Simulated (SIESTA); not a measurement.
LaN:

```
La N
1.0
     4.45848    0.00000    0.00000
     0.00000    4.45848    0.00000
     0.00000    0.00000    3.75611
La N
2 2
Direct
  0.00000 0.50000 0.73851
  0.50000 0.00000 0.26149
  0.00000 0.00000 0.00000
  0.50000 0.50000 0.00000
```

The cell comes from a database or a generator and needn't be the stable form of this composition.

Base run:

* Program: SIESTA 5.4.2
* Functional: PBEsol
* Potentials or basis: PseudoDojo 0.4 standard (PBEsol files)
* Basis: DZP (energy shift 0.003 Ry; two zetas on semicore shells)
* Grid cutoff: 800 Ry
* Energy shift: 0.003 Ry
* k mesh: 6 × 6 × 7
* Occupations: fermi-dirac, width 0.05 eV
* Spin: no spin polarisation

Its results: band gap on the k mesh 1.08 eV, indirect (least direct gap 1.30 eV); pressure 3.7 GPa; largest force 0.572 eV/Å.

Task: The run is repeated on the same cell with these changes: functional from PBEsol to LDA; potentials or basis from PseudoDojo 0.4 standard (PBEsol files) to PseudoDojo 0.4 standard (PBE and LDA files). What comes out?

Result: Band gap on the k mesh 1.04 eV, indirect (least direct gap 1.26 eV); pressure 1.4 GPa; largest force 0.492 eV/Å.

Caveats: spin-orbit coupling is left out, which moves the levels of the heavy elements; the basis of atomic orbitals isn't converged, which shifts pressures, moduli and gaps; the potentials were made for another functional, which shifts forces and pressure (some runs).

A k mesh can miss the band edges.

Wall times with 4 atoms in the input: LDA band structure, 2.5 min; PBEsol band structure, 2.6 min. They ran on one thread of Arm Neoverse V1. Launch command: `siesta < LaN.fdf > LaN.out 2>&1`. Each time covers all that its run computed. The hosts were shared with other jobs.
